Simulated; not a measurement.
**Troubleshooting: Mn3O4**

Mn3O4 is taken as a measured crystal structure (space group I4_1/amd), 14 atoms in the cell. Source: COD entry 1514120, which need not be the ambient phase.

Method: DFT, PBE, PAW, plane waves, scalar-relativistic.

```yaml
crystal:
  lattice:
    - [-2.8815, 2.8815, 4.728]
    - [2.8815, -2.8815, 4.728]
    - [2.8815, 2.8815, -4.728]
  atoms:
    - { symbol: Mn, position: [0.0, 0.0, 0.0], spin: 4.5 }
    - { symbol: Mn, position: [0.75, 0.25, 0.5], spin: 4.5 }
    - { symbol: Mn, position: [0.875, 0.625, 0.25], spin: 4.5 }
    - { symbol: Mn, position: [0.375, 0.625, 0.25], spin: 4.5 }
    - { symbol: Mn, position: [0.375, 0.625, 0.75], spin: 4.5 }
    - { symbol: Mn, position: [0.375, 0.125, 0.75], spin: 4.5 }
    - { symbol: O, position: [0.61, 0.383, 0.227] }
    - { symbol: O, position: [0.133, 0.406, 0.273] }
    - { symbol: O, position: [0.156, 0.383, 0.773] }
    - { symbol: O, position: [0.133, 0.86, 0.727] }
    - { symbol: O, position: [0.14, 0.867, 0.273] }
    - { symbol: O, position: [0.617, 0.39, 0.773] }
    - { symbol: O, position: [0.594, 0.867, 0.727] }
    - { symbol: O, position: [0.617, 0.844, 0.227] }
magnetization:
  spin_polarized: true
hamiltonian:
  xc: pbe
  pseudopotentials: { kind: paw }
basis:
  ecutwfc: 420
kpoints:
  mp_grid: { grid: [3, 3, 4] }
scf:
  occupations: { method: fermi_dirac, width: 0.03 }
  lower_state_search: "off"
  max_iter: 12
output:
  forces: true
  stress: true
```

The starting density is a sum of atomic densities.

A semilocal functional without U tends to delocalise d and f electrons, and can give a metal where the real compound is an insulator. Only one magnetic start was run, with no search, so the state need not be the lowest.

Launched as:
```sh
dft run input.yaml --threads 2 --pin off --max-ram 5120MiB --backend cpu --events-out ev --progress --plain --runs-dir out
```

Time: 16 s on 2 threads of Arm Neoverse V2, with other jobs on the host, peak memory 0.67 GiB.

```
SCF iter   1: F=—  HF=-27944.115053 eV  |F-HF|=—  |Δ(HF+E_count)|=         —  Δρ=1.48e-1 (↑9.30e-2 ↓1.48e-1)  dr2=7.89e1  dr2_m=2.45e0  M=21.785 μB ∫|m|=21.885 μB  β_m=0.30  ethr=3.10e-3  ⟨swp⟩=5.7  Hψ=8908  notcnv=0  defer=27
preconditioner: auto → Kerker (q_TF=auto, 2.670 Å⁻¹)  [metal: Δε(μ)=0.017 eV  Ē_g=11.017 eV  σ=0.030 eV  W_gap=0.14  n_scr=60 (ndim 8)  ℏωp=28.1 eV  f_vac=0.000  D(μ)=17.25/eV (n_scr^D=238)]
spin=Collinear: Kerker preconditioning applied to the charge; magnetization (m = ρ↑ − ρ↓) channel mixes plain (no charge-response kernel on spin).
SCF iter   2: F=—  HF=-27934.490773 eV  |F-HF|=—  |Δ(HF+E_count)|=    9.62e0  Δρ=4.81e-2 (↑4.81e-2 ↓2.43e-2)  dr2=4.21e0  dr2_m=9.32e-1  M=25.943 μB ∫|m|=26.021 μB  β_m=0.30  ethr=3.10e-3  ⟨swp⟩=3.0  Hψ=6049  notcnv=0  defer=333
Mixer restart at iter 2: flushing history
preconditioner: auto → Resta (q_TF=auto, 2.670 Å⁻¹)  ε∞=6.8  [insulator: Δε(μ)=0.172 eV  Ē_g=11.638 eV  σ=0.030 eV  W_gap=0.64  n_scr=60 (ndim 8)  ℏωp=28.1 eV  f_vac=0.000  D(μ)=0.81/eV (n_scr^D=0)  ε∞_Penn≈6.8]
spin=Collinear: Resta preconditioning applied to the charge; magnetization (m = ρ↑ − ρ↓) channel mixes plain (no charge-response kernel on spin).
spin-set hold released at iteration 2 (the charge has settled, or the pull on large starting moments outlasts its swing): the magnetisation degrees of freedom join the quasi-Newton model from the next iteration; the mixer history was flushed
SCF iter   3: F=—  HF=-27934.219094 eV  |F-HF|=—  |Δ(HF+E_count)|=   2.72e-1  Δρ=3.02e-2 (↑3.02e-2 ↓1.89e-2)  dr2=1.94e0  dr2_m=4.48e-1  M=25.914 μB ∫|m|=25.975 μB  β_m=0.54  ethr=3.05e-3  ⟨swp⟩=2.3  Hψ=3770  notcnv=0  defer=290
SCF iter   4: F=—  HF=-27934.403393 eV  |F-HF|=—  |Δ(HF+E_count)|=   1.84e-1  Δρ=2.01e-2 (↑2.01e-2 ↓8.15e-3)  dr2=7.84e-1  dr2_m=1.03e-1  M=25.944 μB ∫|m|=25.982 μB  β_m=0.52  ethr=1.40e-3  ⟨swp⟩=2.8  Hψ=4836  notcnv=0  defer=290
SCF iter   5: F=—  HF=-27934.399608 eV  |F-HF|=—  |Δ(HF+E_count)|=   3.79e-3  Δρ=5.18e-3 (↑5.18e-3 ↓3.76e-3)  dr2=6.59e-2  dr2_m=8.64e-3  M=25.917 μB ∫|m|=25.951 μB  β_m=0.68  ethr=5.68e-4  ⟨swp⟩=2.6  Hψ=4251  notcnv=0  defer=314
SCF iter   6: F=—  HF=-27934.430548 eV  |F-HF|=—  |Δ(HF+E_count)|=   3.09e-2  Δρ=2.58e-3 (↑2.58e-3 ↓1.95e-3)  dr2=2.15e-2  dr2_m=1.43e-3  M=25.925 μB ∫|m|=25.955 μB  β_m=0.63  ethr=4.78e-5  ⟨swp⟩=2.5  Hψ=4518  notcnv=0  defer=314
SCF iter   7: F=—  HF=-27934.430946 eV  |F-HF|=—  |Δ(HF+E_count)|=   3.98e-4  Δρ=1.14e-3 (↑1.14e-3 ↓5.57e-4)  dr2=3.77e-3  dr2_m=2.98e-4  M=25.919 μB ∫|m|=25.948 μB  β_m=0.64  ethr=1.56e-5  ⟨swp⟩=2.0  Hψ=4412  notcnv=0  defer=314
SCF iter   8: F=—  HF=-27934.432745 eV  |F-HF|=—  |Δ(HF+E_count)|=   1.80e-3  Δρ=4.56e-4 (↑4.56e-4 ↓3.51e-4)  dr2=9.95e-4  dr2_m=2.62e-5  M=25.919 μB ∫|m|=25.948 μB  β_m=0.82  ethr=2.73e-6  ⟨swp⟩=2.1  Hψ=3966  notcnv=0  defer=314
SCF iter   9: F=—  HF=-27934.433413 eV  |F-HF|=—  |Δ(HF+E_count)|=   6.68e-4  Δρ=1.48e-4 (↑1.48e-4 ↓1.02e-4)  dr2=6.76e-5  dr2_m=5.47e-6  M=25.920 μB ∫|m|=25.949 μB  β_m=0.80  ethr=7.21e-7  ⟨swp⟩=2.0  Hψ=3926  notcnv=0  defer=314
SCF iter  10: F=—  HF=-27934.433643 eV  |F-HF|=—  |Δ(HF+E_count)|=   2.30e-4  Δρ=1.04e-4 (↑1.04e-4 ↓7.32e-5)  dr2=3.41e-5  dr2_m=2.45e-6  M=25.920 μB ∫|m|=25.949 μB  β_m=0.72  ethr=4.90e-8  ⟨swp⟩=1.0  Hψ=7100  notcnv=0
SCF iter  11: F=—  HF=-27934.433642 eV  |F-HF|=—  |Δ(HF+E_count)|=   5.02e-7  Δρ=2.79e-5 (↑2.79e-5 ↓1.83e-5)  dr2=2.48e-6  dr2_m=2.65e-7  M=25.920 μB ∫|m|=25.948 μB  β_m=0.86  ethr=2.47e-8  ⟨swp⟩=1.0  Hψ=5707  notcnv=0
SCF iter  12: F=—  HF=-27934.433643 eV  |F-HF|=—  |Δ(HF+E_count)|=   5.90e-7  Δρ=7.17e-6 (↑7.17e-6 ↓3.59e-6)  dr2=1.64e-7  dr2_m=8.53e-9  M=25.920 μB ∫|m|=25.948 μB  β_m=0.83  ethr=1.80e-9  ⟨swp⟩=1.0  Hψ=6320  notcnv=0
did not converge after 12 iterations: dr2 = 1.64e-7 (threshold 1.00e-7), under the density mixer `msr1`, which `scf.mixing.algorithm: auto` chose by the deck's other keys (type `scf.mixing.algorithm: msr1` to keep it) [...]
```

Task: Diagnose the failure and say what to change.

Result: The run is cut off after 12 iterations, too early to settle (residual 7.9e+01 eV at the start, 1.6e-07 eV at the end). The setting at fault is “iteration limit 12”: with the default settings (MSR1 mixing, preconditioner Resta) the same cell converges in 13 iterations, ferromagnetic, site moments Mn1 3.83, Mn2 3.83, Mn3 3.30, Mn4 3.30, Mn5 3.30, Mn6 3.30 μB, total 25.92 μB per cell, no gap on the k-mesh. The iteration limit is simply too low. Changes that cure it: iteration limit raised to 200 (13 iterations).
